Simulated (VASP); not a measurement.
# Ir, Hubbard U by linear response: which settings are enough?

Ir, Fm-3m (no. 225), 8 atoms in the cell. PBE, linear-response Hubbard U; PAW potentials Ir (PBE set). VASP 6.6.1.

Wanted: U within 0.4 eV.

Shifted element: Ir; Shifted shell (l): 2; Shifts (eV): -0.2, 0.2.

POSCAR:
```
Ir
1.0
    0.0000000000      3.8312000000      3.8312000000
    3.8312000000      0.0000000000      3.8312000000
    3.8312000000      3.8312000000      0.0000000000
Ir Ir
1 7
Direct
    0.0000000000      0.0000000000      0.0000000000
    0.0000000000      0.0000000000      0.5000000000
    0.0000000000      0.5000000000      0.0000000000
    0.0000000000      0.5000000000      0.5000000000
    0.5000000000      0.0000000000      0.0000000000
    0.5000000000      0.0000000000      0.5000000000
    0.5000000000      0.5000000000      0.0000000000
    0.5000000000      0.5000000000      0.5000000000
```

The series start from Electronic algorithm: Normal; Projectors in real space: false; SCF threshold (eV): 1e-6; Cutoff (eV): 430; k-point spacing (1/Å): 0.3; Supercell: 2x2x2. Each series keeps the choices made before it, and each single choice may use up half of a tolerance. Times cover all steps of a run.

## Electronic algorithm

| Electronic algorithm | U (eV) | Time (s) |
|---|---|---|
| Normal | 1.40 | 66 |
| Fast | 1.43 | 83 |

Chosen: Normal; no other choice that stays within half of the tolerance saves 30 % of the time.

## Projectors in real space

| Projectors in real space | U (eV) | Time (s) |
|---|---|---|
| false | 1.40 | 66 |
| Auto | 1.40 | 135 |

Chosen: false.

## SCF threshold (eV)

| SCF threshold (eV) | U (eV) | Time (s) |
|---|---|---|
| 0.0001 | 1.28 | 40 |
| 1e-5 | 1.40 | 46 |
| 1e-6 | 1.40 | 66 |
| 1e-7 (reference) | 1.42 | 66 |

Chosen: 0.0001, the loosest value from which every tighter one stays within half of the tolerance.

## Cutoff (eV)

| Cutoff (eV) | U (eV) | Time (s) |
|---|---|---|
| 300 | 1.31 | 23 |
| 360 | 1.30 | 30 |
| 430 | 1.28 | 40 |
| 520 | 1.28 | 42 |
| 600 (reference) | 1.29 | 68 |

Chosen: 300.

## k-point spacing (1/Å)

| k-point spacing (1/Å) | U (eV) | Time (s) |
|---|---|---|
| 0.4 | 1.64 | 24 |
| 0.3 | 1.31 | 23 |
| 0.24 | 1.28 | 31 |
| 0.19 (reference) | 1.47 | 46 |

Chosen: 0.4.

## Supercell

| Supercell | U (eV) |
|---|---|
| 1x1x1 | 0.03 |
| 2x2x2 | 1.64 |
| 3x3x3 (reference) | 1.67 |

Chosen: 2x2x2.

## All choices together

| Input | U (eV) | Time (s) |
|---|---|---|
| the smallest cell (naive) | 0.06 | 8.6 |
| chosen settings | 1.64 | 24 |
| reference settings throughout | 1.60 | 2299 |

The tolerance is met.

The naive input against the chosen one: 10 × 10 × 10 k points instead of 4 × 4 × 4; PREC Normal instead of Accurate; ENCUT 430 instead of 300; EDIFF 1e-6 instead of 0.0001; LDAUL 2 instead of 2 -1; LDAUU 0.2 instead of 0.2 0; LDAUJ 0.2 instead of 0.2 0.

## The input

INCAR.step1:
```
  ALGO = Normal
  AMIX = 0.2
  AMIX_MAG = 0.8
  BMIX = 1E-4
  BMIX_MAG = 1E-4
  EDIFF = 1E-4
  ENCUT = 300
  GGA = PE
  ISMEAR = 1
  ISPIN = 2
  LASPH = T
  LCHARG = T
  LMAXMIX = 4
  LORBIT = 11
  LREAL = F
  LWAVE = T
  MAGMOM = 0 0 0 0 0 0 0 0
  NELM = 200
  PREC = Accurate
  SIGMA = 0.1
```

INCAR.step2, as INCAR.step1 but for:
```
- LCHARG = T
- LWAVE = T
+ ICHARG = 11
+ ISTART = 1
+ LCHARG = F
+ LDAU = T
+ LDAUJ = -0.2 0
+ LDAUL = 2 -1
+ LDAUPRINT = 1
+ LDAUTYPE = 3
+ LDAUU = -0.2 0
+ LWAVE = F
```

INCAR.step3, as INCAR.step2 but for:
```
- ICHARG = 11
+ ICHARG = 1
```

INCAR.step4, as INCAR.step3 but for:
```
- ICHARG = 1
- LDAUJ = -0.2 0
- LDAUU = -0.2 0
+ ICHARG = 11
+ LDAUJ = 0.2 0
+ LDAUU = 0.2 0
```

INCAR.step5, as INCAR.step4 but for:
```
- ICHARG = 11
+ ICHARG = 1
```

KPOINTS:
```
Automatic mesh
0
Gamma
  4 4 4
  0 0 0
```

Commands (each step's output is kept before the next begins):
```
cat potpaw_PBE.64/Ir/POTCAR potpaw_PBE.64/Ir/POTCAR > POTCAR
cp INCAR.step1 INCAR
mpirun -np 4 vasp_std > vasp.out
cp CHGCAR CHGCAR.0
cp WAVECAR WAVECAR.0
cp INCAR.step2 INCAR
mpirun -np 4 vasp_std > vasp.out
cp CHGCAR.0 CHGCAR
cp WAVECAR.0 WAVECAR
cp INCAR.step3 INCAR
mpirun -np 4 vasp_std > vasp.out
cp CHGCAR.0 CHGCAR
cp WAVECAR.0 WAVECAR
cp INCAR.step4 INCAR
mpirun -np 4 vasp_std > vasp.out
cp CHGCAR.0 CHGCAR
cp WAVECAR.0 WAVECAR
cp INCAR.step5 INCAR
mpirun -np 4 vasp_std > vasp.out
```

Limits: The slopes are limited by the printed digits (0.001 electrons) and by how far each density was converged; images of the shifted atom lie 5.4 Å apart.

The chosen input took VASP 6.6.1 24 s on 4 cores (Intel Xeon 6975P-C (Granite Rapids)), a shared host.
